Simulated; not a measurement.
A run on AlBiO3

```yaml
crystal:
  lattice:
    - [2.68773, 1.551761639, 4.4644466667]
    - [-2.68773, 1.551761639, 4.4644466667]
    - [0.0, -3.103523278, 4.4644466667]
  atoms:
    - { symbol: Al, position: [0.2212488474, 0.2212488474, 0.2212488474] }
    - { symbol: Al, position: [0.7212488474, 0.7212488474, 0.7212488474] }
    - { symbol: Bi, position: [-0.0059124322, -0.0059124322, -0.0059124322] }
    - { symbol: Bi, position: [0.4940875678, 0.4940875678, 0.4940875678] }
    - { symbol: O, position: [0.5109182952, 0.4199124225, 0.9503328671] }
    - { symbol: O, position: [0.9503328671, 0.5109182952, 0.4199124225] }
    - { symbol: O, position: [0.4199124225, 0.9503328671, 0.5109182952] }
    - { symbol: O, position: [0.4503328671, 0.9199124225, 1.0109182952] }
    - { symbol: O, position: [0.9199124225, 1.0109182952, 0.4503328671] }
    - { symbol: O, position: [1.0109182952, 0.4503328671, 0.9199124225] }
kpoints:
  mp_grid: { grid: [4, 4, 4] }
scf:
  max_iter: 75
hamiltonian:
  xc: pbe
  pseudopotentials: { kind: paw }
output:
  forces: true
  stress: true
  populations: true
  efg:
    quadrupole_moments_barn: { Al: 0.1466, Bi: -0.516, O: -0.02558 }
    contact_densities: true
```

```sh
dft run input.yaml --threads 1 --pin off --max-ram 3072MiB --backend cpu --events-out ev --progress --plain --runs-dir out
```

Task: Does this calculation finish, and if not, why?

Result: The program refused the input. The input holds no occupation method. The program says:

```
Error: YAML parse error: `scf.occupations.method` is required: fixed only where the cell keeps a band gap throughout the run, explicit beside scf.occupations.values (under evaluate: without them), else a smearing such as fermi_dirac (scf.occupations.width is optional; its entry in the input reference gives the default)
```

Against a sound input the change was `scf.occupations`: {method: fermi_dirac, width: 0.02} → not typed; `scf.max_iter`: not typed → 75.

With the sound settings the run converges and gives V_zz (10²¹ V/m²) Al 0.30 (η 0.00), Bi -17.50 (η 0.00), O -2.21 (η 0.11). These hold for the positions as typed, which a relaxation reached. Spin–orbit coupling is left out, which by the program's warning shifts gradients at and beside heavy atoms such as Bi by some per cent, and by up to a factor of two.
